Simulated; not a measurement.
# NbN: relativistic levels of theory, part 2 of 2

What happens to NbN at a fixed cell under these changes: no relativity; spin-orbit coupling on; inner shells corrected to Dirac's equation?

DFT PBE; a database cell (COD). Earlier steps stand in the parts before.

### Step 4. Spin-orbit coupling on, PAW

input.yaml

```yaml
crystal:
  lattice:
    - [2.9399979704, 0.0, 0.0]
    - [-1.4699989852, 2.5461129295, 0.0]
    - [0.0, 0.0, 2.79]
  atoms:
    - { symbol: Nb, position: [0.0, 0.0, 0.5] }
    - { symbol: "N", position: [0.6666666667, 0.3333333333, 0.0] }
kpoints:
  mp_grid: { grid: [16, 16, 15] }
  band_path:
    path:
      - [0.0, 0.0, 0.0]
      - [0.5, 0.0, 0.0]
      - [0.3333333333, 0.3333333333, 0.0]
      - [0.0, 0.0, 0.0]
      - [0.0, 0.0, 0.5]
      - [0.5, 0.0, 0.5]
      - [0.3333333333, 0.3333333333, 0.5]
      - [0.0, 0.0, 0.5]
      - [0.5, 0.0, 0.5]
    npoints: 5
scf:
  occupations: { method: fermi_dirac, width: 0.05 }
hamiltonian:
  xc: pbe
  pseudopotentials: { kind: paw_fr }
output:
  forces: true
  stress: true
  eigenvalues: true
  efg: { contact_densities: true }
magnetization:
  noncollinear: true
  spin_orbit: true
```

Output:

```text
Engine: dft
Pseudopotentials: kind: paw_fr
Pseudopotential: Nb, paw_fr, valence charge 13, recommended cutoff 420 eV (normal)#standard-fr
Pseudopotential: N, paw_fr, valence charge 5, recommended cutoff 420 eV (normal)#standard-fr
Functional definition: PBE
  parameter kappa = 0.804
  parameter beta = 0.06672455060314922
  exchange = pbe_x(kappa = kappa, mu = beta*pi^2/3)
  correlation = pbe_c(beta = beta)
non-collinear run that drives no moment, with spin-orbit: no starting moment large enough to seed its density (crystal.atoms[].spin), no starting occupations that ask for one, no magnetisation constraint and no magnetic field, so the semilocal B_xc is pinned to zero
Crystal: 2 atoms, lattice volume = 20.885 Å³
Basis set: ecut = 420 eV, 405 PW (Γ), exchange–correlation on 40×40×40 points (8 copies of the dense FFT grid, shifted against one another)
Bands: 26, of which v1, the nominal top of the filled ones, is band 18 counted from 1 (17 counted from 0)
Symmetry: 12 space group operations + 12 with time reversal
Magnetic group: BNS 187.210 (UNI 1440), of the structure as read, at distance tolerance 2.8e-5 Å
k-points: 240 of 3840 (time reversal used)
Projection manifold: j_resolved (fully-relativistic pseudo-atomic orbitals)
Non-local potential: Nb, projectors of the file, l = 0: 3, l = 1: 4, l = 2: 4, l = 3: 2
Non-local potential: N, projectors of the file, l = 0: 2, l = 1: 4, l = 2: 2
PAW form: soft (Blöchl's): semilocal exchange-correlation on the pseudo side does not see the compensation charge
PAW one-centre angular grid: Nb, 590 points (default); XC on 64 Gauss nodes
PAW one-centre angular grid: N, 110 points (default); XC on 64 Gauss nodes
Initial density: superposition of atomic densities (chi_scale 0.1, normalization cell, long waves kept (reshape's long-wave potential 0.00 eV rms))
Initial wavefunctions: pseudopotential atomic-orbital guess
Functional: x = pbe(κ = 0.804, μ = 0.2195149727645171), c = pbe(β = 0.06672455060314922)
SCF iter   1: F=—  HF=-4940.039085 eV  |F-HF|=—  |Δ(HF+E_count)|=         —  Δρ=9.95e-2  dr2=2.46e0  dr2_m=0.00e0 (ungated)  ethr=3.10e-3  |M|=0.00e0 ∫|m|=0.00e0 μB  |m|>n=0.0e0 m-floor=0.0e0 τ_xc=0.0e0  β_m=0.30  ⟨swp⟩=7.0  Hψ=33211  notcnv=0  defer=4
preconditioner: auto → none  [metal: Δε(μ)=0.010 eV  Ē_g=19.939 eV  σ=0.050 eV  W_gap=0.05  n_scr=8 (ndim 8)  ℏωp=32.5 eV  f_vac=0.000  D(μ)=0.18/eV (n_scr^D=0)  sad-step TF]
SCF iter   2: F=—  HF=-4939.630676 eV  |F-HF|=—  |Δ(HF+E_count)|=   4.08e-1  Δρ=5.81e-2  dr2=7.11e-1  dr2_m=0.00e0 (ungated)  ethr=3.10e-3  |M|=0.00e0 ∫|m|=0.00e0 μB  |m|>n=0.0e0 m-floor=0.0e0 τ_xc=0.0e0  β_m=0.46  ⟨swp⟩=2.7  Hψ=11246  notcnv=0  defer=672
SCF iter   3: F=—  HF=-4939.491336 eV  |F-HF|=—  |Δ(HF+E_count)|=   1.39e-1  Δρ=1.89e-2  dr2=2.88e-2  dr2_m=0.00e0 (ungated)  ethr=3.10e-3  |M|=0.00e0 ∫|m|=0.00e0 μB  |m|>n=0.0e0 m-floor=0.0e0 τ_xc=0.0e0  β_m=0.60  ⟨swp⟩=2.2  Hψ=9299  notcnv=0  defer=668
SCF iter   4: F=—  HF=-4939.493130 eV  |F-HF|=—  |Δ(HF+E_count)|=   1.79e-3  Δρ=3.09e-3  dr2=1.22e-3  dr2_m=0.00e0 (ungated)  ethr=1.60e-4  |M|=0.00e0 ∫|m|=0.00e0 μB  |m|>n=0.0e0 m-floor=0.0e0 τ_xc=0.0e0  β_m=0.65  ⟨swp⟩=2.1  Hψ=9402  notcnv=0  defer=663
SCF iter   5: F=—  HF=-4939.493328 eV  |F-HF|=—  |Δ(HF+E_count)|=   1.98e-4  Δρ=4.99e-4  dr2=4.24e-5  dr2_m=0.00e0 (ungated)  ethr=6.78e-6  |M|=0.00e0 ∫|m|=0.00e0 μB  |m|>n=0.0e0 m-floor=0.0e0 τ_xc=0.0e0  β_m=0.75  ⟨swp⟩=2.3  Hψ=8753  notcnv=0  defer=663
SCF iter   6: F=—  HF=-4939.493330 eV  |F-HF|=—  |Δ(HF+E_count)|=   1.43e-6  Δρ=9.48e-5  dr2=2.08e-6  dr2_m=0.00e0 (ungated)  ethr=2.36e-7  |M|=0.00e0 ∫|m|=0.00e0 μB  |m|>n=0.0e0 m-floor=0.0e0 τ_xc=0.0e0  β_m=0.72  ⟨swp⟩=2.0  Hψ=7972  notcnv=0  defer=663
SCF iter   7: F=-4939.493330 eV  HF=-4939.493330 eV  |F-HF|=5.44e-8  |Δ(HF+E_count)|=   1.27e-7  Δρ=1.94e-5  dr2=8.33e-8  dr2_m=0.00e0 (ungated)  ethr=5.56e-10  |M|=0.00e0 ∫|m|=0.00e0 μB  |m|>n=0.0e0 m-floor=0.0e0 τ_xc=0.0e0  ⟨swp⟩=8.1  Hψ=29303  notcnv=0
SCF 1 converged in 7 iterations: F = -4939.493330 eV  dr2 = 8.33e-8
NSCF: frozen V_eff on 41 k-points
SCF converged after 7 iterations
Magnetization: |M| = 0.0000 μB,  M = (+0.0000, +0.0000, +0.0000) μB
Absolute magnetization: 0.0000 μB (∫|m|)
  site 0: m = (+0.0000, +0.0000, +0.0000) μB, |m| = 0.0000 μB  (R = 0.91 Å)
  site 1: m = (+0.0000, +0.0000, +0.0000) μB, |m| = 0.0000 μB  (R = 0.91 Å)
Free energy (F): -4939.493330 eV
Harris-Foulkes:  -4939.493330 eV  (|F-HF|=5.44e-8)
Internal energy: -4939.491108 eV  (E = F + TS)
E sigma→0 (E₀):  -4939.492219 eV
Entropy (-TS):   -0.002221 eV (-1.111 meV/atom)
Fermi energy:    19.994006 eV
--- Per-component energies (eV) ---
  E_band       = -6.756584
  E_kinetic    = 530.938024
  E_local      = -726.925507  (includes V_loc(G=0)·N_el)
  E_nonlocal   = 163.261212
  E_hartree    = 222.397546
  E_xc         = -238.145717
  E_vxc        = -292.816804  (∫ρ·V_xc dr)
  E_paw        = -3201.057214  (= ΣΔE_a)
  E_vpaw       = -126.009907  (= ΣTr[D̂ρ^β])
  E_aug_tail   = 0.000104  (compensation charges beyond the density's cutoff)
  E_ewald      = -1689.959557
  E_smearing   = -0.002221  (= −TS)
  E_closure    = 0.000000  (closes the sum)
  Σ components = -4939.493330   (vs F -4939.493330, Δ=0.00e0)
--- Forces (eV/Å), atoms counted from 1 ---
  atom   1  Nb    -0.00000000     0.00000000     0.00000000
  atom   2  N      0.00000000     0.00000000     0.00000000
  max |Σ_I F_I| component: 2.59e-16 eV/Å
--- Stress (GPa, compression-positive) ---
       11.043834       0.000000       0.000000
        0.000000      11.043834       0.000000
        0.000000       0.000000      29.626038
  P = ⅓ Tr σ = 17.2379 GPa (172.379 kbar)
--- PAW observables at the nuclei: V_zz in 10²¹ V/m², potentials from the cell's mean, atoms counted from 1 ---
  atom   1  Nb V_zz =    -0.294459   η = 0.0000   by run symmetry: allowed
            electrostatic potential = -6148.231694 V   contact ρ = 541736.175937 e/Å³
  atom   2  N  V_zz =    -0.535537   η = 0.0000   by run symmetry: allowed
            electrostatic potential = -526.275328 V   contact ρ = 1414.677812 e/Å³
--- Band table (eV; the first three rows and the last of 240) ---
  k-point 0: bands = ["-35.5240", "-35.5240", "-12.5462", "-12.5462", "-10.4306", "-10.4306", "-10.3539", "-10.3539", "3.0036", "3.0036", "15.2947", "15.2947", "15.3210", "15.3210", "15.9206", "15.9206", "17.6655", "17.6655", "23.3064", "23.3064", "23.3656", "23.3656", "23.3821", "23.3821", "23.5922", "23.5922"]
  k-point 1: bands = ["-35.5172", "-35.5172", "-12.5647", "-12.5647", "-10.4755", "-10.4755", "-10.3478", "-10.3478", "3.0992", "3.0992", "15.3283", "15.3378", "15.3582", "15.3582", "15.7563", "15.7563", "17.8030", "17.8030", "22.5560", "22.6071", "22.6071", "22.7017", "23.4908", "23.4908", "24.0944", "24.1706"]
  k-point 2: bands = ["-35.4981", "-35.4981", "-12.6220", "-12.6220", "-10.5934", "-10.5934", "-10.3305", "-10.3305", "3.3712", "3.3712", "15.2628", "15.2628", "15.4328", "15.4522", "15.4661", "15.4661", "18.2621", "18.2621", "21.6722", "21.7414", "21.7414", "21.8162", "23.8486", "23.8486", "24.4551", "24.5275"]
  k-point 239: bands = ["-35.1865", "-35.1865", "-13.2677", "-13.2220", "-11.3607", "-11.3172", "-11.0715", "-10.9640", "4.4301", "4.4359", "11.8647", "11.8783", "13.6900", "13.8226", "16.6589", "16.6652", "19.7121", "19.7210", "23.7663", "23.8692", "24.4793", "24.5023", "26.0023", "26.1664", "27.1871", "27.2453"]
```

Run time: 18 s. Hardware: 1 thread, shared host.

In short: pressure 17.24 GPa; no gap; Vzz Nb1 -0.29 (η = 0.00), N2 -0.54 (η = 0.00) (10²¹ V/m²).

### Step 5. Inner shells corrected to Dirac's equation, LAPW

input.yaml

```yaml
crystal:
  lattice:
    - [2.9399979704, 0.0, 0.0]
    - [-1.4699989852, 2.5461129295, 0.0]
    - [0.0, 0.0, 2.79]
  atoms:
    - { symbol: Nb, position: [0.0, 0.0, 0.5] }
    - { symbol: "N", position: [0.6666666667, 0.3333333333, 0.0] }
kpoints:
  mp_grid: { grid: [16, 16, 15] }
scf:
  occupations: { method: fermi_dirac, width: 0.05 }
hamiltonian:
  xc: pbe
  pseudopotentials:
    kind: all_electron
    lapw: { basis_error: 0.00025 }
    dirac_shells: { Nb: ["3p", "3d"] }
output:
  forces: true
  stress: true
  eigenvalues: true
```

Output:

```text
LAPW: plane waves up to 9.775 Å⁻¹, error target 2.5e-4 eV per atom; small_component_spin mean_spin; N in spheres of 1.004 Å, 7 of its electrons in bands, Dirac shells []; Nb in spheres of 1.193 Å, 31 of its electrons in bands, Dirac shells [2p, 3p, 3d]
[... 2 set-up lines as earlier in the session ...]
Pseudopotential: Nb, LAPW, valence charge 31, Koelling and Harmon's equation with Dirac's for 2p 3p 3d, gaussian nucleus
Pseudopotential: N, LAPW, valence charge 7, Koelling and Harmon's equation, gaussian nucleus
[... 5 set-up lines as earlier in the session ...]
Crystal: 2 atoms, lattice volume = 20.885 Å³
Basis set: ecut = 364.0489967460814 eV, 327 PW (Γ), exchange–correlation at level 2
Bands: 23, of which v1, the nominal top of the filled ones, is band 19 counted from 1 (18 counted from 0)
[... 2 set-up lines as earlier in the session ...]
k-points: 240 of 3840 (time reversal used)
[... 5 set-up lines as earlier in the session ...]
iter 1 solved again at ethr=1.62e-2 eV; its pass at ethr=1.00e-1 eV (dr2=6.16e0 eV) is discarded
SCF iter   1: F=—  HF=-105454.256534 eV  |F-HF|=—  |Δ(HF+E_count)|=         —  Δρ=1.57e-1  dr2=6.15e0  ethr=1.62e-2  ⟨swp⟩=2.0  Hψ=36807  notcnv=0
preconditioner: auto → none  [metal: Δε(μ)=0.099 eV  Ē_g=20.295 eV  σ=0.050 eV  W_gap=0.45  n_scr=8 (ndim 8)  ℏωp=32.5 eV  f_vac=0.000  D(μ)=0.12/eV (n_scr^D=0)  sad-step TF]
iter 2 solved again at ethr=3.03e-4 eV; its pass at ethr=1.62e-2 eV (dr2=1.15e-1 eV) is discarded
SCF iter   2: F=—  HF=-105451.526947 eV  |F-HF|=—  |Δ(HF+E_count)|=    2.73e0  Δρ=2.84e-2  dr2=1.15e-1  ethr=3.03e-4  ⟨swp⟩=2.1  Hψ=27625  notcnv=0
SCF iter   3: F=—  HF=-105451.415707 eV  |F-HF|=—  |Δ(HF+E_count)|=   1.11e-1  Δρ=1.80e-2  dr2=6.47e-2  ethr=3.03e-4  ⟨swp⟩=2.2  Hψ=17796  notcnv=0
SCF iter   4: F=—  HF=-105451.410100 eV  |F-HF|=—  |Δ(HF+E_count)|=         —  Δρ=1.45e-3  dr2=3.17e-4  ethr=1.70e-4  ⟨swp⟩=2.0  Hψ=17759  notcnv=0
the basis was enlarged: its passes take 704.8 KiB over the memory plan, 1 of 1 planned eigensolver slots
SCF iter   5: F=—  HF=-105451.410146 eV  |F-HF|=—  |Δ(HF+E_count)|=   4.56e-5  Δρ=5.80e-4  dr2=6.58e-5  ethr=8.35e-7  ⟨swp⟩=2.9  Hψ=17347  notcnv=0
SCF iter   6: F=—  HF=-105451.410137 eV  |F-HF|=—  |Δ(HF+E_count)|=   9.02e-6  Δρ=8.45e-5  dr2=1.24e-6  ethr=1.73e-7  ⟨swp⟩=2.0  Hψ=16819  notcnv=0
SCF iter   7: F=-105451.410137 eV  HF=-105451.410137 eV  |F-HF|=5.59e-9  |Δ(HF+E_count)|=   1.18e-7  Δρ=9.28e-6  dr2=1.55e-8  ethr=3.25e-9  ⟨swp⟩=2.0  Hψ=16819  notcnv=0
SCF 1 converged in 7 iterations: F = -105451.410137 eV  dr2 = 1.55e-8
SCF converged after 7 iterations
Free energy (F): -105451.410137 eV
Harris-Foulkes:  -105451.410137 eV  (|F-HF|=5.59e-9)
Internal energy: -105451.407904 eV  (E = F + TS)
E sigma→0 (E₀):  -105451.409020 eV
Entropy (-TS):   -0.002233 eV (-1.116 meV/atom)
Fermi energy:    21.901018 eV
--- Per-component energies (eV) ---
  E_band       = -5152.140405
  E_kinetic    = 109102.921857
  E_xc         = -3430.377608
  E_electrostatic = -211123.952153  (all electrons and nuclei)
  E_smearing   = -0.002233  (= −TS)
  E_closure    = 0.000000  (closes the sum)
  E_atoms      = -105430.641412  (free atoms, spherical and without spin; not in F)
  Σ components = -105451.410137   (vs F -105451.410137, Δ=0.00e0)
  Basis errors (estimates in eV, not in F): energy 9.4e-5 per atom: plane waves 8.3e-5 (4.5e-5 summed), levels above the bands 1.2e-34, relativity 2.6e-8, radial functions 1.1e-5, core shells 2.1e-12; eigenvalues (radial functions only) 2.9e-7; not estimated: angular momenta, meshes, grids; target (lapw.basis_error) 2.5e-4; muffin-tin radii N 1.004 Å, Nb 1.193 Å
--- Forces (eV/Å), atoms counted from 1 ---
  atom   1  Nb    -0.00000000     0.00000000     0.00000000
  atom   2  N      0.00000000     0.00000000     0.00000000
  max |Σ_I F_I| component: 9.34e-17 eV/Å
--- Stress (GPa, compression-positive) ---
       11.104228       0.000000       0.000000
        0.000000      11.104228       0.000000
        0.000000       0.000000      29.662198
  P = ⅓ Tr σ = 17.2902 GPa (172.902 kbar)
--- Band table (eV; the first three rows and the last of 240) ---
  k-point 0: bands = ["-413.7108", "-355.5268", "-321.5958", "-321.5876", "-321.5876", "-171.2072", "-171.2072", "-171.1857", "-171.1857", "-171.1797", "-33.6277", "-9.2391", "-9.1284", "-9.1284", "4.9149", "17.2195", "17.2195", "17.8280", "19.5785", "25.2700", "25.2700", "25.2747", "25.5085"]
  k-point 1: bands = ["-413.7108", "-355.5268", "-321.5958", "-321.5876", "-321.5876", "-171.2072", "-171.2072", "-171.1857", "-171.1857", "-171.1797", "-33.6210", "-9.3076", "-9.1226", "-9.1226", "5.0103", "17.2573", "17.2573", "17.6641", "19.7152", "24.5267", "24.5267", "25.4046", "26.0796"]
  k-point 2: bands = ["-413.7108", "-355.5268", "-321.5958", "-321.5876", "-321.5876", "-171.2072", "-171.2072", "-171.1857", "-171.1857", "-171.1797", "-33.6019", "-9.4974", "-9.1063", "-9.1063", "5.2817", "17.1731", "17.3650", "17.3650", "20.1729", "23.6495", "23.6495", "25.7623", "26.4387"]
  k-point 239: bands = ["-413.7108", "-355.5268", "-321.5958", "-321.5876", "-321.5876", "-171.2072", "-171.2072", "-171.1857", "-171.1857", "-171.1797", "-33.2911", "-10.2390", "-9.8493", "-9.6783", "6.3432", "13.7807", "15.6690", "18.5753", "21.6277", "25.7390", "26.3897", "27.9924", "29.1201"]
```

It took 34 s on 1 thread, shared host.

This run gives: pressure 17.29 GPa; no gap.

### Step 6. Side by side

| run | pressure (GPa) | Vzz Nb1 (10²¹ V/m²) | Vzz N2 (10²¹ V/m²) | SCF cycles, all passes |
| --- | --- | --- | --- | --- |
| no relativity, LAPW | 20.12 | – | – | 7 |
| spin-orbit coupling on, LAPW | 17.27 | – | – | 7 |
| spin-orbit coupling on, PAW | 17.24 | -0.29 | -0.54 | 7 |
| inner shells corrected to Dirac's equation, LAPW | 17.29 | – | – | 7 |

### Step 7. Results

This closing draws on all 2 parts.

```
                                                  quantity      value
                             pressure, no relativity, LAPW  20.12 GPa
                    pressure, spin-orbit coupling on, LAPW  17.27 GPa
pressure, inner shells corrected to Dirac's equation, LAPW  17.29 GPa
```

**Reading.** Going from no relativity to the scalar-relativistic run with inner shells corrected to Dirac's equation moves the pressure by -2.83 GPa; the heaviest element has Z = 41. From that run, spin-orbit coupling moves the pressure by -0.02 GPa. With spin-orbit coupling, PAW lies -0.03 GPa from LAPW in pressure.
